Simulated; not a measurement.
Set up this calculation, as the native input.

* Task: band structure
* Functional: PBEsol
* Potentials or basis: built-in PAW
* Cutoff: 420 eV (not typed: the program's choice for these potentials)
* k mesh: 6 × 6 × 6
* Occupations: fermi-dirac, width 0.05 eV
* Spin: no spin polarisation
* Path: [["G", "X", "M", "G", "R", "X"], ["M", "R"]]
* Points for each segment of the path: 14

ZrPbO3:

```
Pb Zr O
1.0
     4.20893    0.00000    0.00000
     0.00000    4.20893    0.00000
     0.00000    0.00000    4.20893
Pb Zr O
1 1 3
Direct
  0.50000 0.50000 0.50000
  0.00000 0.00000 0.00000
  0.00000 0.50000 0.00000
  0.00000 0.00000 0.50000
  0.50000 0.00000 0.00000
```

The cell is a database's computed one.

The input as run:

input.yaml

```yaml
crystal:
  lattice:
    - [4.208933, 0.0, 0.0]
    - [0.0, 4.208933, 0.0]
    - [0.0, 0.0, 4.208933]
  atoms:
    - { symbol: Pb, position: [0.5, 0.5, 0.5] }
    - { symbol: Zr, position: [0.0, 0.0, 0.0] }
    - { symbol: O, position: [0.0, 0.5, 0.0] }
    - { symbol: O, position: [0.0, 0.0, 0.5] }
    - { symbol: O, position: [0.5, 0.0, 0.0] }
hamiltonian:
  xc: pbesol
  pseudopotentials: { kind: paw }
kpoints:
  mp_grid: { grid: [6, 6, 6] }
  band_path:
    path:
      - [[0.0, 0.0, 0.0], [0.0, 0.5, 0.0], [0.5, 0.5, 0.0], [0.0, 0.0, 0.0], [0.5, 0.5, 0.5], [0.0, 0.5, 0.0]]
      - [[0.5, 0.5, 0.0], [0.5, 0.5, 0.5]]
    npoints: 14
scf:
  occupations: { method: fermi_dirac, width: 0.05 }
  n_extra_bands: 12
output:
  forces: true
  stress: true
  eigenvalues: true
  fatbands: false
```

Potentials or basis: built-in PAW.

Command:

```console
$ dft run input.yaml --threads 2 --pin off --max-ram 5632MiB --backend cpu --events-out ev --progress --plain --runs-dir out
```

It gave:

```yaml
Pressure: -7.4 GPa
Band_gap_on_the_k_mesh: 2.19 eV, indirect (least direct gap 2.34 eV)
Band_gap_along_the_path: 2.19 eV, indirect (least direct gap 2.34 eV)
```

Caveat: the pressure holds a Pulay correction of +0.5 GPa for the finite cutoff; spin-orbit coupling is left out, which as a rule narrows the gap of such compounds by several tenths of an eV; the PAW data sets come from PBE, with cores solved anew for the run's functional, which leaves a small shift of forces and pressure.

Run time: 3.6 s on 2 threads of Arm Neoverse V2 (shared host), peak memory 0.38 GiB.
